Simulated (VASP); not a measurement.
NaFeO2:

```
CELL_PARAMETERS angstrom
1.50900 0.87122 5.33705
-1.50900 0.87122 5.33705
0.00000 -1.74245 5.33705
ATOMIC_POSITIONS crystal
Fe 0.50000 0.50000 0.50000
Na 0.00000 0.00000 0.00000
O 0.23486 0.23486 0.23486
O 0.76514 0.76514 0.76514
```

The cell is a database's computed one.

Base run:

```yaml
Program: VASP 6.6.1
Functional: SCAN
Potentials_or_basis: VASP PAW PBE potentials, release 64 (Fe, Na_pv, O)
Cutoff: 520 eV
k_mesh: 7 × 7 × 7
Occupations: fermi-dirac, width 0.05 eV
Spin: collinear spin, ferromagnetic start
Starting_moments: "[3.0, 0.0, 0.0, 0.0] μB"
```

Its results: band gap on the k mesh 0.81 eV, indirect (least direct gap 0.98 eV); pressure -1.4 GPa; net moment 5.00 μB per cell; site moments Fe +4.13; Na +0.01; O +0.35 μB; largest force 0.083 eV/Å.

The run is repeated on the same cell with these changes: functional from SCAN to TPSS. What comes out?

Band gap on the k mesh 0.06 eV, indirect (least direct gap 0.23 eV); pressure 4.0 GPa; net moment 4.96 μB per cell; site moments Fe +4.02; Na +0.01; O +0.35 μB; largest force 0.161 eV/Å.

Caveats: the PAW data sets were made with another functional, which shifts forces and pressure a little; a cell with one magnetic atom can't hold antiferromagnetic order, which such compounds often take.

A k mesh can miss the band edges.

Wall times with 4 atoms in the input: TPSS band structure, 20 min; SCAN band structure, 21 min. They ran on one MPI rank of Intel Xeon Platinum 8559C (Emerald Rapids). Launch command: `mpirun -np 1 vasp_std > vasp.out`. The times give a sense of scale, and aren't a controlled comparison. The hosts were shared with other jobs.
